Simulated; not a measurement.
**LDA, PBE, PBEsol and r²SCAN on LiF**

```yaml
crystal:
  lattice:
    - [0.00000, 2.01400, 2.01400]
    - [2.01400, 0.00000, 2.01400]
    - [2.01400, 2.01400, 0.00000]
  atoms:
    - { symbol: Li, position: [0.00000, 0.00000, 0.00000] }
    - { symbol: F, position: [0.50000, 0.50000, 0.50000] }
```

Atom numbers follow the list: Li1, F2.

The cell is COD entry 1010990, as deposited and not checked against the literature; nothing was relaxed.

One fixed cell is solved with several functionals by all-electron LAPW, scalar-relativistically. A positive pressure means that the functional wants a larger cell.

The runs use a Γ-centred 10×10×10 k mesh, Fermi–Dirac smearing of 0.03 eV, basis error target 1 meV/atom, no spin polarisation.

| setting | P (GPa) | gap over the k mesh and a high-symmetry path (eV) | lowest level at Γ above −25 eV, from the valence-band top or, without a gap, the Fermi level (eV) |
| --- | --- | --- | --- |
| PBE | 2.02 | 9.07 | -19.97 |
| LDA | -6.39 | 8.82 | ? |
| PBEsol | -1.19 | 8.90 | -19.86 |
| r²SCAN | ? | 10.06 | -21.11 |

Task: What belongs in the row "r²SCAN", column "P (GPa)"?

Result: -2.10.

Task: Fill in "lowest level at Γ above −25 eV, from the valence-band top or, without a gap, the Fermi level (eV)" for the row "LDA".

Result: -19.58.

Time and hardware: 4 timed runs behind this (inputs of 2 atoms) needed 1.3 to 3.6 s of wall time each, on one thread of AMD EPYC 9R45 (Zen 5), where recorded. Launch command: `dft run input.yaml --threads 1 --pin off --max-ram 2048MiB --backend cpu --events-out ev --progress --plain --runs-dir out`. Some hosts were shared, and the program was a development build.
